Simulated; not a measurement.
Pt, fcc: geometry optimisation

The calculation used DFT, BLYP, plane waves (420 eV) with PAW, scalar-relativistic. (PAW data from PBE, frozen cores regenerated.)

k-point mesh 14×14×14, Fermi-Dirac smearing 0.05 eV, starting moments 1.00 μB. Cell and atoms relax.

Starting structure:

```yaml
crystal:
  lattice:
    - [0.00000, 1.96155, 1.96155]
    - [1.96155, 0.00000, 1.96155]
    - [1.96155, 1.96155, 0.00000]
  atoms:
    - { symbol: Pt, position: [0.00000, 0.00000, 0.00000] }
```

**Question.** The pressure at the start is 25.0 GPa. By how much does the volume change?

**Answer.** From 15.09 to 16.62 Å³ per atom, 10.1 %. The final cell has a = 4.051 Å.

**Question.** How much energy does the relaxation gain?

**Answer.** 107.3 meV per atom.

Path of the relaxation (the plane waves are chosen anew near the end, which can shift the energy a little):

```json
{"step": "0", "E − E(final) (meV/atom)": "107.25", "V (Å³/atom)": "15.095", "P (GPa)": "24.99", "max force (eV/Å)": "0.000"}
{"step": "1", "E − E(final) (meV/atom)": "22.21", "V (Å³/atom)": "17.412", "P (GPa)": "-8.21", "max force (eV/Å)": "0.000"}
{"step": "2", "E − E(final) (meV/atom)": "1.54", "V (Å³/atom)": "16.775", "P (GPa)": "-1.81", "max force (eV/Å)": "0.000"}
{"step": "3", "E − E(final) (meV/atom)": "0.59", "V (Å³/atom)": "16.621", "P (GPa)": "-0.01", "max force (eV/Å)": "0.000"}
{"step": "4", "E − E(final) (meV/atom)": "0.00", "V (Å³/atom)": "16.621", "P (GPa)": "0.00", "max force (eV/Å)": "0.000"}
```

**Question.** Which magnetic state does it end in?

**Answer.** non-magnetic.

Run time: a run of the BLYP relaxation behind this needed 5.4 s of wall time on 4 threads (processor not recorded). The program was a development build.
